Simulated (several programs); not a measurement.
**CsGeBr₃ (Pm-3m) from semi-empirical methods to plane-wave DFT**

CsGeBr₃ (Pm-3m) from a database structure, relaxed with r2SCAN in the unnamed code, was computed with several methods. Space group Pm-3m (No. 221), cubic; a = 5.557 Å in the conventional setting, 34.32 Å³ an atom. Cs is surrounded by 12 Br at 3.93 Å; Ge is surrounded by 6 Br at 2.78 Å; Br is surrounded by 2 Ge at 2.78 Å and 4 Cs at 3.93 Å. The values are computed, spin-unpolarised, and not measurements.

Space group Pm-3m (No. 221). a = 5.557 Å, b = 5.557 Å, c = 5.557 Å, α = 90.00°, β = 90.00°, γ = 90.00°
```json
{"atom": "Cs", "site": "1a", "symmetry": "m-3m", "x": "0.0000", "y": "0.0000", "z": "0.0000"}
{"atom": "Ge", "site": "1b", "symmetry": "m-3m", "x": "0.5000", "y": "0.5000", "z": "0.5000"}
{"atom": "Br", "site": "3c", "symmetry": "4/mm.m", "x": "0.5000", "y": "0.5000", "z": "0.0000"}
```

Gaps and times are for a single point on this cell; volume and bulk modulus come from each method's own relaxation or energy curve at fixed shape. Times are rough, from shared hosts (Arm Neoverse V1; Arm Neoverse V2). A dagger marks a closed or tiny gap in a crystal that DFT finds insulating: a failure of the method or a wrong SCF state. PM6 (MOPAC), PM7 (MOPAC), GFN1-xTB (tblite), GFN2-xTB (tblite) treat a cluster of cells at its zone centre, which samples few k points: where these miss a band edge, the gap comes out too large for that reason alone. Gaps from k meshes are read at a limited set of points (mesh, symmetry points, PBE's band edges), so each method's own least gap may be somewhat smaller. xTB and the PM methods were fitted mostly to molecules, and can miss a solid's gap by electronvolts. Minimal bases can be far off for gaps. Times of the plane-wave rungs are withheld (a dash), since they come from other jobs, hosts and meshes; the meshes of hybrids and Hartree-Fock don't converge their gaps to the digits shown. GLLB-SC's gap includes the derivative discontinuity. d marks a direct gap, i an indirect one (no mark: not told apart), a dash a value that wasn't computed or didn't pass its checks.

| method | kind | gap (eV) | own volume (Å³/atom) | bulk modulus (GPa) | atoms computed | processor time |
| --- | --- | --- | --- | --- | --- | --- |
| PBEsol | semilocal | – | 33.12 | – | 5 | – |
| light PBE (260 eV, its own mesh) | light plane-wave | 0.57 d | – | – | 5 | 1.1 s |
| PM7 (MOPAC) | semi-empirical | 6.46 | – | – | cluster | – |
| GFN1-xTB (tblite) | tight binding | 0.04† | – | – | cluster | – |
| GFN2-xTB (tblite) | tight binding | 1.85 | – | – | cluster | – |
| PM6 (MOPAC) | semi-empirical | 4.94 | – | – | cluster | – |
| PBE/SZV (CP2K) | small basis | 0.91 d | – | – | 5 | – |
| PBE | semilocal | 0.63 d | 35.51 | 23 | 5 | – |
| LDA | semilocal | 0.59 d | 31.55 | – | 5 | – |
| PBE/DZVP (CP2K) | small basis | 0.71 d | 35.62 | 22 | 5 | – |
| r2SCAN | semilocal | 0.75 d | 34.32 | 26 | 5 | – |
| GLLB-SC (GPAW) | model potential | 1.32 | – | – | 5 | – |
| PBE+SOC | semilocal | 0.47 d | – | – | 5 | – |
| HSE06 | hybrid | 1.10 d | – | – | 5 | – |
| PBE0 | hybrid | 1.71 d | – | – | 5 | – |
| DDH-PBE0 | hybrid | 1.19 d | – | – | 5 | – |
| r2SCAN0 | hybrid | 1.80 d | – | – | 5 | – |

Against HSE06 (1.10 eV) and with closed or daggered gaps left aside, the nearest gap at the points sampled is that of DDH-PBE0 (+0.09 eV) and the farthest that of PM7 (MOPAC) (+5.36 eV). HSE06 is only a yardstick of convenience, and nearness to it can be luck.

Volumes against r2SCAN's: PBEsol -3.5 %, PBE +3.5 %, LDA -8.1 %, PBE/DZVP (CP2K) +3.8 %.

Only the rows marked +SOC include spin-orbit coupling.
